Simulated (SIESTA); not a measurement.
Ti2Sn under changes of volume

One of the cells (17.812 Å³/atom); the others are scaled copies at fixed shape and fractional positions:

```xyz
6
Lattice="4.6530 0.0000 0.0000 -2.3265 4.0296 0.0000 0.0000 0.0000 5.7000" Properties=species:S:1:pos:R:3 pbc="T T T"
Sn    2.3265    1.3432    4.2750
Sn    0.0000    2.6864    1.4250
Ti    0.0000    0.0000    2.8500
Ti    0.0000    0.0000    0.0000
Ti    2.3265    1.3432    1.4250
Ti    0.0000    2.6864    4.2750
```

- Program: SIESTA 5.4.2
- Functional: LDA
- Potentials or basis: PseudoDojo 0.4 standard (LDA files)
- Basis: DZP (energy shift 0.003 Ry; two zetas on semicore shells)
- Grid cutoff: 800 Ry
- Energy shift: 0.003 Ry
- k mesh: 5 × 5 × 4
- Occupations: fermi-dirac, width 0.05 eV
- Spin: no spin polarisation

```tsv
volume (Å³/atom)	energy over the lowest point (meV/atom)	pressure (GPa)
16.744	?	?
17.100	0.68	1.8
17.456	0.00	-1.0
17.812	5.18	-3.5
18.169	15.67	-5.8
18.525	30.92	-7.8
18.881	50.41	-9.6
```

What does the run at 16.744 Å³/atom give?

Energy over the lowest point 7.92 meV/atom; pressure 4.9 GPa.

Worked out: A Birch-Murnaghan fit of order 3 (a polynomial in V^(-2/3)) to the other rows has its minimum at 17.32 Å³/atom with B0 = V·E''(V) = 134 GPa and B' = 4.2 at fixed shape and positions, which overstates the stiffness. It gives 7.90 meV/atom at 16.744 Å³/atom, against the run's 7.92, and -dE/dV = 4.8 GPa, against 4.9.

Energies are extrapolated to zero smearing.

Caveats: the basis of atomic orbitals isn't converged, which shifts pressures, moduli and gaps.

Time and hardware: 7 timed runs behind this (LDA single point; inputs of 6 atoms) took 2.8 to 3.3 min of wall time each (median 3.1 min), on one thread of Intel Xeon 6975P-C (Granite Rapids). Launch command of the longest: `siesta Ti2Sn.fdf > Ti2Sn.out 2>&1`. The hosts were shared, so the times are rough.
